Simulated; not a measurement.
Input, command and steps of a relaxation.

```yaml
crystal:
  lattice:
    - [0.0, 2.888010988, 2.888010988]
    - [2.888010988, 0.0, 2.888010988]
    - [2.888010988, 2.888010988, 0.0]
  atoms:
    - { symbol: Al, position: [0.0, 0.0, 0.0] }
    - { symbol: Cu, position: [0.5, 0.5, 0.5] }
    - { symbol: Cu, position: [0.25, 0.25, 0.25] }
    - { symbol: Cu, position: [0.75, 0.75, 0.75] }
basis:
  ecutwfc: 420
kpoints:
  mp_grid: { grid: [6, 6, 6] }
hamiltonian:
  xc: pbe
scf:
  occupations: { method: gaussian, width: 0.1 }
  lower_state_search: "off"
output:
  forces: true
  stress: true
  eigenvalues: true
relax:
  adjacent_minimum: "off"
  f_tol: 0.04
  max_steps: 70
  cell: { stress_tol: 0.4 }
```

```bash
dft run input.yaml --threads 1 --pin off --max-ram 2560MiB --backend cpu --events-out ev --progress --plain --runs-dir out
```

Computed with DFT PBE, scalar-relativistic, plane waves, PAW.

Of 4 frames 4 are shown, positions in Å and forces in eV/Å; the SCF threshold varies from step to step. Steps run on the plane waves of an earlier cell, with a Pulay correction in the pressure. The basis is chosen afresh for the last frame, the zero of the energies, and at times for earlier ones too; energy and pressure step there, also at an unchanged geometry.

```xyz
4
Lattice="0.0000 2.8880 2.8880 2.8880 0.0000 2.8880 2.8880 2.8880 0.0000" Properties=species:S:1:pos:R:3:forces:R:3 pbc="T T T" step=1 free_energy_over_end_meV_per_atom=9.03 pressure_GPa=5.98
Al    0.0000    0.0000    0.0000    0.0000    0.0000    0.0000
Cu    2.8880    2.8880    2.8880    0.0000    0.0000    0.0000
Cu    1.4440    1.4440    1.4440    0.0000    0.0000    0.0000
Cu    4.3320    4.3320    4.3320    0.0000    0.0000    0.0000
4
Lattice="0.0000 2.9102 2.9102 2.9102 0.0000 2.9102 2.9102 2.9102 0.0000" Properties=species:S:1:pos:R:3:forces:R:3 pbc="T T T" step=2 free_energy_over_end_meV_per_atom=1.90 pressure_GPa=2.50
Al    0.0000    0.0000    0.0000    0.0000    0.0000    0.0000
Cu    2.9102    2.9102    2.9102    0.0000    0.0000    0.0000
Cu    1.4551    1.4551    1.4551    0.0000    0.0000    0.0000
Cu    4.3652    4.3652    4.3652    0.0000    0.0000    0.0000
4
Lattice="0.0000 2.9265 2.9265 2.9265 0.0000 2.9265 2.9265 2.9265 0.0000" Properties=species:S:1:pos:R:3:forces:R:3 pbc="T T T" step=3 free_energy_over_end_meV_per_atom=0.33 pressure_GPa=0.17
Al    0.0000    0.0000    0.0000    0.0000    0.0000    0.0000
Cu    2.9265    2.9265    2.9265    0.0000    0.0000    0.0000
Cu    1.4632    1.4632    1.4632    0.0000    0.0000    0.0000
Cu    4.3897    4.3897    4.3897    0.0000    0.0000    0.0000
4
Lattice="0.0000 2.9265 2.9265 2.9265 0.0000 2.9265 2.9265 2.9265 0.0000" Properties=species:S:1:pos:R:3:forces:R:3 pbc="T T T" step=4 free_energy_over_end_meV_per_atom=0.00 pressure_GPa=0.16
Al    0.0000    0.0000    0.0000    0.0000    0.0000    0.0000
Cu    2.9265    2.9265    2.9265    0.0000    0.0000    0.0000
Cu    1.4632    1.4632    1.4632    0.0000    0.0000    0.0000
Cu    4.3897    4.3897    4.3897    0.0000    0.0000    0.0000
```

Time: 8.3 s on 1 thread of Arm Neoverse V2, on a shared host, peak memory 0.32 GiB.

The k mesh is coarse.